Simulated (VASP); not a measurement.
NaFeO2 in VASP: the effect of functional

The system is NaFeO2.

```
CELL_PARAMETERS angstrom
1.50900 0.87122 5.33705
-1.50900 0.87122 5.33705
0.00000 -1.74245 5.33705
ATOMIC_POSITIONS crystal
Fe 0.50000 0.50000 0.50000
Na 0.00000 0.00000 0.00000
O 0.23486 0.23486 0.23486
O 0.76514 0.76514 0.76514
```

The cell is a database's computed one.

Alike in all runs:

* Program: VASP 6.6.1
* Task: band structure
* Cutoff: 520 eV
* k mesh: 7 × 7 × 7
* Occupations: fermi-dirac, width 0.05 eV
* Spin: collinear spin, ferromagnetic start
* Starting moments: [3.0, 0.0, 0.0, 0.0] μB

| functional | potentials or basis | moment (μB) |
| --- | --- | --- |
| LDA | VASP PAW LDA potentials, release 64 (Fe, Na_pv, O) | ? |
| PBE | VASP PAW PBE potentials, release 64 (Fe, Na_pv, O) | 4.76 |
| PBEsol | VASP PAW PBE potentials, release 64 (Fe, Na_pv, O) | 4.66 |
| RPBE | VASP PAW PBE potentials, release 64 (Fe, Na_pv, O) | 4.87 |
| revPBE | VASP PAW PBE potentials, release 64 (Fe, Na_pv, O) | 4.85 |
| BLYP | VASP PAW PBE potentials, release 64 (Fe, Na_pv, O) | 4.57 |
| AM05 | VASP PAW PBE potentials, release 64 (Fe, Na_pv, O) | 4.65 |
| PW91 | VASP PAW PBE potentials, release 64 (Fe, Na_pv, O) | 4.43 |
| r2SCAN | VASP PAW PBE potentials, release 64 (Fe, Na_pv, O) | 5.00 |

What does the run with functional LDA give?

Moment 2.54 μB.

Caveats: a cell with one magnetic atom can't hold antiferromagnetic order, which such compounds often take.

Cost: 9 timed runs behind this (inputs of 4 atoms) took 5.4 to 24 min of wall time each (median 6.6 min), on one MPI rank of Intel Xeon Platinum 8559C (Emerald Rapids). Among them: PBEsol band structure, 5.4 min; AM05 band structure, 5.8 min; revPBE band structure, 6.3 min; BLYP band structure, 6.9 min; PW91 band structure, 7.6 min; r2SCAN band structure, 24 min. This isn't a like-for-like benchmark. The hosts were shared, so the times are rough.
